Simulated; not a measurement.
**MgS3 under changes of volume**

One of the cells (18.721 Å³/atom); the others are scaled copies at fixed shape and fractional positions:

```
CELL_PARAMETERS angstrom
4.23063 0.00000 0.00000
0.00000 4.83045 0.00000
0.00000 0.00000 3.66443
ATOMIC_POSITIONS crystal
S 0.50000 0.50000 0.65472
S 0.00000 0.00000 0.34525
S 0.50000 0.00000 0.55686
Mg 0.00000 0.50000 0.10984
```

The cell comes from a database or a generator and needn't be the stable form of this composition.

```yaml
Program: an electronic-structure code
Functional: PBE
Potentials_or_basis: built-in PAW
Cutoff: "420 eV (not typed: the program's choice for these potentials)"
k_mesh: 6 × 6 × 7
Occupations: fermi-dirac, width 0.05 eV
Spin: no spin polarisation
```

```tsv
volume (Å³/atom)	energy over the lowest point (meV/atom)	pressure (GPa)	largest force (eV/Å)
17.598	23.62	6.0	0.212
17.973	11.89	4.1	0.154
18.347	4.30	2.4	0.100
18.721	?	?	?
19.096	0.00	-0.5	0.053
19.470	2.61	-1.7	0.063
19.845	7.99	-2.9	0.081
```

What does the run at 18.721 Å³/atom give?

Energy over the lowest point 0.45 meV/atom; pressure 0.9 GPa; largest force 0.064 eV/Å.

Worked out: A Birch-Murnaghan fit of order 3 (a polynomial in V^(-2/3)) to the other rows has its minimum at 18.96 Å³/atom with B0 = V·E''(V) = 69 GPa and B' = 4.0 at fixed shape and positions, which overstates the stiffness. It gives 0.46 meV/atom at 18.721 Å³/atom, against the run's 0.45, and -dE/dV = 0.9 GPa, against 0.9.

Energies are extrapolated to zero smearing.

Timing: 7 timed runs behind this (PBE single point; inputs of 4 atoms) took 1.7 to 2.6 s of wall time each (median 2 s), on 2 threads of Intel Xeon 6975P-C (Granite Rapids). Launch command: `dft run input.yaml --threads 2 --pin off --max-ram 5120MiB --backend cpu --events-out ev --progress --plain --runs-dir out`. The hosts were shared, and the program was a development build.
